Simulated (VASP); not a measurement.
Runs of VASP 6.6.1 on Fe2O3 (Hematite). The structure is trigonal, space group R-3c (No. 167). Conventional cell: a = 5.038 Å, b = 5.038 Å, c = 13.772 Å, α = 90.00°, β = 90.00°, γ = 120.00°. Around Fe (site symmetry 3) lie 6 O at 1.95 to 2.12 Å. O (site symmetry 2) is surrounded by 4 Fe at 1.95 to 2.12 Å. 

```tsv
task	level	smearing	gap on the mesh (eV)	pressure (GPa)	moment (μB)	largest force (eV/Å)
band structure	BLYP	fermi-dirac 0.05 eV	-	-	8.60	-
band structure	revPBE	fermi-dirac 0.05 eV	-	-	14.39	-
single point	PBE	gaussian 0.012 eV	none	(a)	13.69	0.90
single point	PBE	gaussian 0.011 eV	none	(b)	13.70	0.90
```

Alike in all rows: potentials or basis VASP PAW PBE potentials, release 64 (Fe, O); spin collinear, ferromagnetic start; cell as given; k mesh 7 × 7 × 7; cutoff (eV) 520.

Fill in the values left out.

(a) -4.6; (b) -4.5.

Caveats: semilocal functionals often make such compounds metallic where correlation or magnetic order opens a gap, which also shifts bond lengths; only a ferromagnetic start was run, and an antiferromagnetic order may lie lower in energy; the PAW data sets were made with another functional, which shifts forces and pressure a little (some runs).

A gap of «none» marks a metal or a gap under the smearing width.

Wall-clock times with 10 atoms in the input: PBE single point (2 runs), 5.6 to 6.6 min each; revPBE band structure, 18 min; BLYP band structure, 21 min. They ran on one MPI rank of Intel Xeon 6975P-C (Granite Rapids). Launch command: `mpirun -np 1 vasp_std > vasp.out`. This isn't a like-for-like benchmark. The hosts were shared, so the times are rough.
